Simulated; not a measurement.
A run of the program is set up as follows.

File input.yaml:

```yaml
crystal:
  lattice:
    - [2.988, 0.0, 0.0]
    - [0.0, 2.988, 0.0]
    - [0.0, 0.0, 3.35]
  atoms:
    - { symbol: Rh, position: [0.0, 0.0, 0.0] }
    - { symbol: Ti, position: [0.5, 0.5, 0.5] }
kpoints:
  mp_grid: { grid: [9, 9, 8] }
  band_path:
    path:
      - [0.0, 0.0, 0.0]
      - [0.0, 0.5, 0.0]
      - [0.5, 0.5, 0.0]
      - [0.0, 0.0, 0.0]
      - [0.0, 0.0, 0.5]
      - [0.0, 0.5, 0.5]
      - [0.5, 0.5, 0.5]
      - [0.0, 0.0, 0.5]
    npoints: 12
scf:
  occupations: { method: fermi_dirac, width: 0.05 }
hamiltonian:
  xc: lda
  pseudopotentials: { kind: all_electron, lapw: { basis_error: 0.001 } }
output:
  forces: true
  stress: true
  eigenvalues: true
```

Potentials or basis: all-electron LAPW, scalar-relativistic.

Run with:

```bash
$ dft run input.yaml --threads 1 --pin off --max-ram 3072MiB --backend cpu --events-out ev --progress --plain --runs-dir out
```

Task: Predict the band gap along the path.

Result: None (metal or under the smearing width).

Task: Predict the pressure.

Result: -11.9 GPa.

Levels at the corners of the path, in eV from the Fermi level:
| point | band 16 | band 17 | band 18 | band 19 | band 20 | band 21 | band 22 | band 23 | band 24 |
| --- | --- | --- | --- | --- | --- | --- | --- | --- | --- |
| Γ | -5.06 | -2.41 | -2.41 | -1.74 | 0.32 | 1.22 | 2.52 | 2.64 | 2.64 |
| X | -3.21 | -3.00 | -2.39 | -1.64 | -0.93 | -0.20 | 0.59 | 1.18 | 1.56 |
| M | -4.11 | -4.11 | -0.42 | 0.67 | 1.45 | 1.45 | 1.96 | 2.78 | 2.87 |
| Γ | -5.06 | -2.41 | -2.41 | -1.74 | 0.32 | 1.22 | 2.52 | 2.64 | 2.64 |
| Z | -3.79 | -2.22 | -2.22 | -1.32 | -1.25 | -0.43 | 0.76 | 0.76 | 1.88 |
| R | -3.25 | -3.12 | -1.29 | 0.10 | 0.60 | 0.67 | 0.76 | 2.45 | 2.64 |
| A | -3.80 | -2.02 | -1.55 | -1.55 | -0.97 | -0.39 | 2.22 | 2.81 | 8.34 |
| Z | -3.79 | -2.22 | -2.22 | -1.32 | -1.25 | -0.43 | 0.76 | 0.76 | 1.88 |

Cost: a run of the LDA band structure behind this (2 atoms in its input) took 25 s of wall time on one thread of Intel Xeon at 2.7 GHz, with a peak memory of 0.41 GiB. The host was shared, so the time is rough. The program was a development build.
